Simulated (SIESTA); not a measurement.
Input of a SIESTA 5.4.2 run:

BaGaGeH.fdf

```
SystemName                      BaGaGeH
SystemLabel                     BaGaGeH
NumberOfSpecies                 4
NumberOfAtoms                   4
%block ChemicalSpeciesLabel
  1  56 Ba
  2  32 Ge
  3  31 Ga
  4   1 H
%endblock ChemicalSpeciesLabel

LatticeConstant                 1.0 Ang
%block LatticeVectors
     4.3344000000     0.0000000000     0.0000000000
    -2.1672000000     3.7537005102     0.0000000000
     0.0000000000     0.0000000000     5.1895000000
%endblock LatticeVectors
AtomicCoordinatesFormat         Fractional
%block AtomicCoordinatesAndAtomicSpecies
     0.0000000000     0.0000000000     0.0000000000  1  Ba
     0.3333333333     0.6666666667     0.4437000000  2  Ge
     0.6666666667     0.3333333333     0.5432000000  3  Ga
     0.6666666667     0.3333333333     0.8730000000  4  H
%endblock AtomicCoordinatesAndAtomicSpecies

%block kgrid.MonkhorstPack
    5   0   0  0.0
    0   5   0  0.0
    0   0   4  0.0
%endblock kgrid.MonkhorstPack
XC.Functional                   LDA
XC.Authors                      PW92
PAO.BasisSize                   SZP
PAO.EnergyShift                 0.003 Ry
Mesh.Cutoff                     800 Ry
OccupationFunction              FD
ElectronicTemperature           0.05 eV
MaxSCFIterations                120
SCF.MustConverge                false
SCF.Mixer.Method                Pulay
SCF.Mixer.Weight                0.25
SCF.Mixer.History               8
SCF.DM.Tolerance                5.0e-05
SCF.H.Tolerance                 1.0e-03 eV
WriteForces                     true
Charge.Mulliken                 end
Siesta2Wannier90.WriteMmn       true
Siesta2Wannier90.WriteAmn       true
Siesta2Wannier90.WriteEig       true
Siesta2Wannier90.NumberOfBands  19
%block PAO.Basis
  Ba 5
  n=5 0 1
    4.404
  n=6 0 1
    9.500
  n=5 1 1
    5.254
  n=6 1 1
    9.500
  n=5 2 1
    7.000
%endblock PAO.Basis
```

Contents of BaGaGeH.win:

```
num_wann = 19
num_bands = 19
num_iter = 2000
num_cg_steps = 50
precond = true
conv_tol = 1.0e-7
conv_window = 5
num_print_cycles = 50
guiding_centres = true

begin unit_cell_cart
ang
   4.3344000000     0.0000000000     0.0000000000
  -2.1672000000     3.7537005102     0.0000000000
   0.0000000000     0.0000000000     5.1895000000
end unit_cell_cart

begin atoms_frac
Ba    0.0000000000     0.0000000000     0.0000000000
Ge    0.3333333333     0.6666666667     0.4437000000
Ga    0.6666666667     0.3333333333     0.5432000000
H     0.6666666667     0.3333333333     0.8730000000
end atoms_frac

begin projections
H:s
Ge:d
Ga:d
Ba:s
Ba:p
Ba:s:r=2
Ba:p:r=2
end projections

mp_grid = 4 4 3
begin kpoints
   0.0000000000     0.0000000000     0.0000000000
   0.0000000000     0.0000000000     0.3333333333
   0.0000000000     0.0000000000     0.6666666667
   0.0000000000     0.2500000000     0.0000000000
   0.0000000000     0.2500000000     0.3333333333
   0.0000000000     0.2500000000     0.6666666667
   0.0000000000     0.5000000000     0.0000000000
   0.0000000000     0.5000000000     0.3333333333
   0.0000000000     0.5000000000     0.6666666667
   0.0000000000     0.7500000000     0.0000000000
   0.0000000000     0.7500000000     0.3333333333
   0.0000000000     0.7500000000     0.6666666667
   0.2500000000     0.0000000000     0.0000000000
   0.2500000000     0.0000000000     0.3333333333
   0.2500000000     0.0000000000     0.6666666667
   0.2500000000     0.2500000000     0.0000000000
   0.2500000000     0.2500000000     0.3333333333
   0.2500000000     0.2500000000     0.6666666667
   0.2500000000     0.5000000000     0.0000000000
   0.2500000000     0.5000000000     0.3333333333
   0.2500000000     0.5000000000     0.6666666667
   0.2500000000     0.7500000000     0.0000000000
   0.2500000000     0.7500000000     0.3333333333
   0.2500000000     0.7500000000     0.6666666667
   0.5000000000     0.0000000000     0.0000000000
   0.5000000000     0.0000000000     0.3333333333
   0.5000000000     0.0000000000     0.6666666667
   0.5000000000     0.2500000000     0.0000000000
   0.5000000000     0.2500000000     0.3333333333
   0.5000000000     0.2500000000     0.6666666667
   0.5000000000     0.5000000000     0.0000000000
   0.5000000000     0.5000000000     0.3333333333
   0.5000000000     0.5000000000     0.6666666667
   0.5000000000     0.7500000000     0.0000000000
   0.5000000000     0.7500000000     0.3333333333
   0.5000000000     0.7500000000     0.6666666667
   0.7500000000     0.0000000000     0.0000000000
   0.7500000000     0.0000000000     0.3333333333
   0.7500000000     0.0000000000     0.6666666667
   0.7500000000     0.2500000000     0.0000000000
   0.7500000000     0.2500000000     0.3333333333
   0.7500000000     0.2500000000     0.6666666667
   0.7500000000     0.5000000000     0.0000000000
   0.7500000000     0.5000000000     0.3333333333
   0.7500000000     0.5000000000     0.6666666667
   0.7500000000     0.7500000000     0.0000000000
   0.7500000000     0.7500000000     0.3333333333
   0.7500000000     0.7500000000     0.6666666667
end kpoints
```

Potentials or basis: PseudoDojo 0.4 standard (LDA files), SZP (energy shift 0.003 Ry; d shell added on Ba).

Run with:

```bash
$ wannier90.x -pp BaGaGeH
$ siesta < BaGaGeH.fdf > BaGaGeH.out 2>&1
$ wannier90.x BaGaGeH
```

(1) What does it give for the total Wannier spread?

(2) Predict the largest force.

(3) Predict the band gap on the k mesh.

(4) What does it give for the pressure?

Results:

(1) 20.28 Å² over 19 functions.

(2) 0.194 eV/Å.

(3) 0.44 eV, direct.

(4) -2.0 GPa.

Caveat: this set's barium file shifts pressures by up to 1 GPa against other sets; spin-orbit coupling is left out, which moves the levels of the heavy elements; an odd mesh through Γ misses points on the zone boundary, where band edges often lie; the basis of atomic orbitals isn't converged, which shifts pressures, moduli and gaps.

Timing: the SIESTA run behind this (4 atoms in its input) needed 2 min (wall time) on one thread of Arm Neoverse V1. The host was shared with other jobs, which can slow a run.
